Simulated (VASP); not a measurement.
Runs of VASP 6.6.1 on CuSi11C12 (a cell with a defect). The cell holds a defect, 24 atoms: a = 9.245 Å, b = 6.163 Å, c = 6.163 Å, α = 60.00°, β = 60.00°, γ = 60.00°. 

```csv
task,spin,fixed moment (μB),cell,gap on the mesh (eV),moment (μB),largest force (eV/Å)
single point,off,-,as given,none,-,1.98
single point,"collinear, ferromagnetic start",-,as given,none,0.22,1.98
single point,"collinear, ferromagnetic start",3,as given,-,3.00,1.90
single point,"collinear, ferromagnetic start",1,as given,-,1.00,(a)
relaxation of the atoms,"collinear, ferromagnetic start",-,atoms relaxed,none,0.00,0.02
```

Alike in all rows: level PBEsol+U; potentials or basis VASP PAW PBE potentials, release 64 (Cu, Si, C); Cu d U = 5 eV; k mesh 2 × 3 × 3; cutoff (eV) 450; smearing gaussian 0.03 eV; the mesh is coarse, so values aren't converged.

Q: Estimate the missing entries.

A: (a) 1.93.

Caveats: all runs use coarse meshes; the PAW data sets were made with another functional, which shifts forces and pressure a little; the U is typed as a test and isn't derived for this compound; the total moment is fixed, so each spin has its own Fermi level (some runs); U without spin polarisation on a metal has little footing (some runs).

A gap of «none» marks a metal or a gap under the smearing width.

Wall times with 24 atoms in the input: PBEsol+U single point (4 runs), 2.8 to 6.4 min each; PBEsol+U relaxation, 26 min. They ran on 4 MPI ranks of Intel Xeon Platinum 8375C (Ice Lake). Launch command: `mpirun -np 4 vasp_std > vasp.out`. The times give a sense of scale, and aren't a controlled comparison. The hosts were shared with other jobs.
